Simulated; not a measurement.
**ZnO (P6_3/mmc), a vibration from a frozen displacement**

Theory: DFT PBE+D3(BJ), scalar-relativistic, plane waves, PAW. Cutoff 420 eV, Γ-centred 12×12×6 k-points, Gaussian smearing of 0.05 eV. No spin polarisation. Energies are free energies at this smearing, counted from the undisturbed cell; pressure is positive in compression.

The starting cell (relaxed at this level; this form isn't the usual structure):

```
Zn O
1.0
     3.26628    0.00000    0.00000
    -1.63314    2.82868    0.00000
     0.00000    0.00000    6.16885
Zn O
2 2
Cartesian
  0.0000 0.0000 4.6266
  0.0000 0.0000 1.5422
  0.0000 1.8858 1.5422
  1.6331 0.9429 4.6266
```

Every Zn atom is moved by x along the Cartesian unit vector (0.707, 0.707, 0.000); the cell and all other atoms stay fixed. The cell's volume is 57.00 Å³; the moved atoms weigh 130.760 u together and the others 31.998 u. Some rows repeat others by symmetry and weren't run.

```
  x (Å)  ΔE (meV/cell) total force on the moved atoms along the move (eV/Å) pressure (GPa)
-0.2000         534.99                                                5.7464          4.9255
-0.1750         402.51                                                4.8639          3.7420
-0.1500         291.24                                                4.0482          2.7293
-0.1250         199.63                                                3.2890          1.8821
-0.1000         126.40                                                2.5763          1.1958
-0.0750          70.51                                                1.9004          0.6666
-0.0500          31.15                                                1.2520          0.2906
-0.0250           7.76                                                0.6215          0.0662
 0.0000           0.00                                                0.0000         -0.0084
 0.0250           7.76                                               -0.6215          0.0662
 0.0500          31.15                                               -1.2520          0.2906
 0.0750          70.51                                               -1.9004          0.6666
 0.1000         126.40                                               -2.5763          1.1958
 0.1250         199.63                                               -3.2890          1.8821
 0.1500         291.24                                               -4.0482          2.7293
 0.1750         402.51                                               -4.8639          3.7420
 0.2000         534.99                                               -5.7464          4.9255
```

Task: What frequency belongs to this motion?

Result: The force constant is k = −dF/dx = 24.859 eV/Å², from the parabola through x = -0.0250, 0 and 0.0250. In every cell the moved atoms swing against the rest, so the mass is μ = m₁m₂/(m₁ + m₂) = 25.707 u, and ν̃ = 521.5 cm⁻¹ × √(|k|/μ) = 513 cm⁻¹. To first order in x, and within 1 %, the force on every atom lies along the move and, within each of the two groups, in proportion to the atom's mass, so this is itself a mode at the zone centre of this cell, taken without macroscopic field (the transverse frequency in a polar insulator).

Task: How far does the harmonic law reach?

Result: At x = -0.200 Å, kx²/2 = 497.18 meV against the computed 534.99 meV (+7.6 %): the well is still close to harmonic there.

Task: The pressure changes with x². What does that say about the frequency under compression?

Result: With E = k(V)x²/2, k ∝ V^(−2γ) and x scaling with the cell as V^(1/3), P − P0 = −∂E/∂V = (2γ − 2/3) ΔE/V. At x = 0.0500 Å, V(P − P0) = 57.00 × 0.29900 / 160.2 eV = 106.36 meV and ΔE = 31.15 meV, so γ = 1/3 + V(P − P0)/(2ΔE) = 2.04. This is the Grüneisen parameter of the motion under uniform scaling of the cell: shrinking the cell evenly by 1 % in volume raises the frequency by about 2.04 %.

Cost: 9 runs of about 1.6 core-minutes in all, on AMD EPYC 9R45 (Zen 5) (shared hosts).

The restoring force grows slightly faster than linearly, so this is a single, mildly hardening well with no sign of an off-centre distortion along the path. The motion shears and stretches the Zn–O bonds within flat layers. Each Zn has three in-plane O neighbours at 1.8858 Å, shorter than the bonds of fourfold-coordinated wurtzite, which probably explains why 513 cm⁻¹ lies above the corresponding transverse mode there. A single layer lacks inversion symmetry and would allow a cubic term, but the two layers are oppositely oriented and their cubic terms cancel, leaving the even energy curve.

The positive Grüneisen parameter reflects the steepening of short-range repulsion as the polar bonds shorten. Real hydrostatic compression would probably close the soft gap between the layers first and shorten the in-plane bonds much less, so the value shouldn't be read directly as a pressure shift. Nor does the stiffness of this in-plane mode establish that the flat layers resist buckling or sliding, which involve different displacements.
